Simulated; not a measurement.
DMSO on the (111) surface of GaSb, space group F-43m (No. 216) (top face towards +c; held atoms: 1, 2, 3, 4, 5, 6, 7, 8), one molecule per 65.1 Å². Starting structure (heteroatom down, lowest atom O over a bridge Ga-Sb site; the molecule's atoms stand last):

```yaml
crystal:
  lattice:
    - [8.66808, 0.00000, 0.00000]
    - [-4.33404, 7.50678, 0.00000]
    - [0.00000, 0.00000, 25.66721]
  atoms:
    - { symbol: Sb, position: [0.50000, 0.00000, 0.31168] }
    - { symbol: Sb, position: [0.50000, 0.50000, 0.31168] }
    - { symbol: Sb, position: [0.00000, 0.00000, 0.31168] }
    - { symbol: Sb, position: [0.00000, 0.50000, 0.31168] }
    - { symbol: Ga, position: [0.16667, 0.83333, 0.34615] }
    - { symbol: Ga, position: [0.16667, 0.33333, 0.34615] }
    - { symbol: Ga, position: [0.66667, 0.83333, 0.34615] }
    - { symbol: Ga, position: [0.66667, 0.33333, 0.34615] }
    - { symbol: Sb, position: [0.66667, 0.83333, 0.45551] }
    - { symbol: Sb, position: [0.66667, 0.33333, 0.45551] }
    - { symbol: Sb, position: [0.16667, 0.83333, 0.45551] }
    - { symbol: Sb, position: [0.16667, 0.33333, 0.45551] }
    - { symbol: Ga, position: [0.33333, 0.66667, 0.48505] }
    - { symbol: Ga, position: [0.33333, 0.16667, 0.48505] }
    - { symbol: Ga, position: [0.83333, 0.66667, 0.48505] }
    - { symbol: Ga, position: [0.83333, 0.16667, 0.48505] }
    - { symbol: C, position: [0.39654, 0.21954, 0.65018] }
    - { symbol: S, position: [0.19020, 0.15513, 0.61680] }
    - { symbol: C, position: [0.10058, 0.27590, 0.65018] }
    - { symbol: O, position: [0.25000, 0.25000, 0.56453] }
    - { symbol: H, position: [0.46816, 0.16061, 0.63003] }
    - { symbol: H, position: [0.36802, 0.17020, 0.69090] }
    - { symbol: H, position: [0.48116, 0.36685, 0.65033] }
    - { symbol: H, position: [0.19992, 0.42040, 0.65033] }
    - { symbol: H, position: [0.97798, 0.25394, 0.63003] }
    - { symbol: H, position: [0.06745, 0.22743, 0.69090] }
```

These are results of DFT PBE+D3(BJ), scalar-relativistic, plane waves, PAW, not measurements. Plane waves to 420 eV, a k mesh through Γ of 3×3×1 on the computed 26-atom cell and Gaussian smearing (0.10 eV); no spin polarisation. The cell repeats along c with a dipole correction in the vacuum.

E_ads is per molecule, from the clean relaxed slab and the free relaxed molecule; negative means bound; no zero-point or thermal terms, forces under 0.04 eV/Å, and the free molecule is spin-polarised where open-shell. Heights count from the highest slab atom.

(1) What does it relax to?

Each end is the local minimum that its start leads to.

Results:

(1) E_ads = -0.86 eV; the molecule stays whole. Final structure after 33 steps:

```xyz
26
Lattice="8.6681 0.0000 0.0000 -4.3340 7.5068 0.0000 0.0000 0.0000 25.6672" Properties=species:S:1:pos:R:3 pbc="T T T"
Sb    4.3340    0.0000    8.0000
Sb    2.1670    3.7534    8.0000
Sb    0.0000    0.0000    8.0000
Sb   -2.1670    3.7534    8.0000
Ga   -2.1670    6.2556    8.8847
Ga    0.0000    2.5023    8.8847
Ga    2.1670    6.2556    8.8847
Ga    4.3340    2.5023    8.8847
Sb    2.1858    6.4282   11.6922
Sb    4.5087    2.4346   11.6688
Sb   -2.1234    6.2725   11.6784
Sb   -0.1132    2.4036   11.6516
Ga    0.0878    4.9462   12.2137
Ga    2.2118    1.3535   12.3276
Ga    4.3109    4.9824   12.1828
Ga    6.5193    1.2755   13.0677
C     1.6003   -1.1048   15.7108
S     0.8501    0.2592   14.7916
C     0.0452    1.0871   16.1791
O     2.0320    1.1996   14.4608
H     2.2117   -1.6523   14.9835
H     0.7964   -1.7527   16.0829
H     2.2142   -0.7065   16.5273
H     0.7912    1.3362   16.9432
H    -0.4176    1.9866   15.7585
H    -0.7355    0.4239   16.5711
```

Wall time of the runs, where recorded: PBE+D3(BJ) cell relaxation (2 atoms), 2.3 s; PBE+D3(BJ) single point (3 runs, 10 to 26 atoms), 9 to 67 s each; PBE+D3(BJ) relaxation (3 runs, 16 to 26 atoms), 23 s to 47 min each. They ran on 4 threads of AMD EPYC 9R45 (Zen 5) or Arm Neoverse V1. Launch command of the longest: `dft run input.yaml --threads 4 --pin off --max-ram 10240MiB --backend cpu --events-out ev --progress --plain --runs-dir out`. Each time covers all that its run computed. The hosts were shared, and the program was a development build.
